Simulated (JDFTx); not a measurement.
A run of JDFTx 1.7.0 (patched build):

The input Si.in:

```
lattice \
    0.0000000000     5.1435532945     5.1435532945 \
    5.1435532945     0.0000000000     5.1435532945 \
    5.1435532945     5.1435532945     0.0000000000
coords-type Lattice
ion Si     0.5000000000     0.5000000000     0.5000000000 1
ion Si     0.7500000000     0.7500000000     0.7500000000 1

ion-species pseudo/Si.upf
elec-cutoff 18 144
elec-ex-corr gga-PBEsol
kpoint-folding 8 8 8
elec-smearing Fermi 0.0018374661
elec-n-bands 9
electronic-SCF nIterations 100 energyDiffThreshold 1e-09
electronic-minimize nIterations 30 energyDiffThreshold 1e-7
converge-empty-states yes
forces-output-coords Cartesian

dump-name run.$VAR
dump End Ecomponents EigStats BandEigs Kpoints Forces Stress
```

Potentials or basis: PseudoDojo-SR-PBEsol-0.4.1-standard with smoothed tails.

Command:

```sh
$ jdftx -c 1 -i Si.in -o Si.out
```

Hardware: 1 thread of Intel(R) Xeon(R) 6975P-C (Granite Rapids) (shared host).

Q: How long does it take, and how much memory?

A: Run time: 8.6 s on 1 thread of Intel(R) Xeon(R) 6975P-C (Granite Rapids) (shared host), peak memory 0.06 GiB. Counts: scf iterations 13, bands 9, k points 29, plane waves 992.
